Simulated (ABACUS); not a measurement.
Crystal: MnNi3.

```
Ni Mn
1.0
     3.59300    0.00000    0.00000
     0.00000    3.59300    0.00000
     0.00000    0.00000    3.59300
Ni Mn
3 1
Direct
  0.50000 0.50000 0.00000
  0.50000 0.00000 0.50000
  0.00000 0.50000 0.50000
  0.00000 0.00000 0.00000
```

```yaml
Program: ABACUS 3.10.1
Task: single point
Functional: PBEsol
Potentials_or_basis: PseudoDojo NC SR 0.4.1 PBEsol standard
Cutoff: 1333 eV
Density_cutoff: 5333 eV
Basis: plane waves
k_mesh: 7 × 7 × 7
Occupations: fermi-dirac, width 0.05 eV
Spin: collinear spin, ferromagnetic start
Starting_moments: "[1.0, 1.0, 1.0, 4.0] μB"
```

On this cell: pressure -12.6 GPa; largest force zero by symmetry; net moment 4.88 μB per cell; band gap on the k mesh none (metal or under the smearing width).

The same run follows on a disturbed copy (atoms moved at random, drawn with an rms of 0.05 Å):

```
Ni Mn
1.0
     3.59300    0.00000    0.00000
     0.00000    3.59300    0.00000
     0.00000    0.00000    3.59300
Ni Mn
3 1
Cartesian
  1.8055 1.7985 0.0116
  1.7945 0.0408 1.7695
  -0.0387 1.7986 1.7828
  -0.0044 0.0045 0.0123
```

Q: What does the disturbed cell give?

A: The energy (extrapolated to zero smearing) moves by +5.1 meV/atom; pressure -12.3 GPa; largest force 0.430 eV/Å; net moment 4.88 μB per cell; band gap on the k mesh none (metal or under the smearing width).

Forces on the atoms (eV/Å):
```
Ni  -0.224  0.146 -0.226
Ni  -0.128 -0.292  0.288
Ni   0.314  0.145  0.171
Mn   0.038  0.001 -0.233
```

Stress tensor (GPa, compression positive):
```
-12.32   0.11   0.10
  0.11 -12.33  -0.12
  0.10  -0.12 -12.32
```

Timing: of two timed runs behind this (PBEsol single point; inputs of 4 atoms), the shorter took 72 s of wall time and the longer 7.4 min, on 4 MPI ranks of AMD EPYC 7R43 (Zen 3). Launch command: `OMP_NUM_THREADS=1 mpirun -np 4 abacus > log`. The hosts were shared with other jobs, which can slow a run.
